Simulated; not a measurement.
Crystal: TiNi.

```
Ni Ti
1.0
     2.98807    0.00000    0.00000
     0.00000    2.98807    0.00000
     0.00000    0.00000    2.98807
Ni Ti
1 1
Direct
  0.00000 0.00000 0.00000
  0.50000 0.50000 0.50000
```

The cell comes from a database or a generator and needn't be the stable form of this composition.

```yaml
Program: an electronic-structure code
Task: relaxation of cell and atoms
Functional: PBEsol
Dispersion: D4
Potentials_or_basis: built-in PAW
Cutoff: "420 eV (not typed: the program's choice for these potentials)"
k_mesh: 9 × 9 × 9
Occupations: fermi-dirac, width 0.05 eV
Spin: collinear spin, ferromagnetic start
Starting_moments: "[1.0, 1.0] μB"
```

At the start: volume 13.34 Å³/atom.

Where does the relaxation end?

It ends after 4 steps and the volume is 12.95 Å³/atom (-2.9 %); space group Pm-3m (No. 221, to 0.05 Å); moment 0.00 μB per cell.

The path:
```tsv
step	energy change (eV)	largest force (eV/Å)	volume (Å³)
1	0.0000	0.0000	26.68
2	-0.0128	0.0000	25.90
3	-0.0128	0.0000	25.89
4	-0.0127	0.0000	25.89
```

Final structure:
```xyz
2
Lattice="2.9584 0.0000 0.0000 0.0000 2.9584 0.0000 0.0000 0.0000 2.9584" Properties=species:S:1:pos:R:3 pbc="T T T"
Ni    0.0000    0.0000    0.0000
Ti    1.4792    1.4792    1.4792
```

Caveat: the plane-wave basis is chosen anew once the cell has moved, so the energies of steps on either side of that aren't comparable; pairwise dispersion overbinds metals, which lowers pressure and volume; the PAW data sets come from PBE, with cores solved anew for the run's functional, which leaves a small shift of forces and pressure; the starting moments weren't kept.

Time and hardware: the PBEsol+D4 cell relaxation behind this (2 atoms in its input) took 4.4 s of wall time on 2 threads of Intel Xeon Platinum 8488C (Sapphire Rapids), with a peak memory of 0.4 GiB. The command was `dft run input.yaml --threads 2 --pin off --max-ram 5632MiB --backend cpu --events-out ev --progress --plain --runs-dir out`. The host was shared, and the program was a development build.
